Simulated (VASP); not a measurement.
SiRu:

```xyz
2
Lattice="2.9161 0.0000 0.0000 0.0000 2.9161 0.0000 0.0000 0.0000 2.9161" Properties=species:S:1:pos:R:3 pbc="T T T"
Si    1.4581    1.4581    1.4581
Ru    0.0000    0.0000    0.0000
```

The cell comes from a database or a generator and needn't be the stable form of this composition.

| Quantity | Value |
| --- | --- |
| Program | VASP 6.6.1 |
| Task | relaxation of cell and atoms |
| Functional | PBE |
| Potentials or basis | VASP PAW PBE potentials, release 64 (Si, Ru_pv) |
| Cutoff | 600 eV |
| k mesh | 14 × 14 × 14 |
| Occupations | gaussian, width 0.1 eV |
| Spin | no spin polarisation |

At the start: pressure 5.3 GPa; volume 12.40 Å³/atom.

Q: How do energy, volume and symmetry change on relaxing?

A: Over 3 steps the energy falls by 4.1 meV/atom and the volume is 12.65 Å³/atom (+2.1 %); space group Pm-3m (No. 221, to 0.05 Å).

Step by step:
```tsv
step	energy change (eV)	largest force (eV/Å)	pressure (GPa)	volume (Å³)
1	0.0000	0.0000	5.33	24.80
2	0.0212	0.0000	-9.00	26.31
3	-0.0082	0.0000	-0.05	25.31
```

Final structure:
```
Si Ru
1.0
     2.93593    0.00000    0.00000
     0.00000    2.93593    0.00000
     0.00000    0.00000    2.93593
Si Ru
1 1
Direct
  0.50000 0.50000 0.50000
  0.00000 0.00000 0.00000
```

Run time: the PBE cell relaxation behind this (2 atoms in its input) took 40 s on one MPI rank of Intel Xeon Platinum 8488C (Sapphire Rapids). The command was `mpirun -np 1 vasp_std > vasp.out`. The host was shared with other jobs.
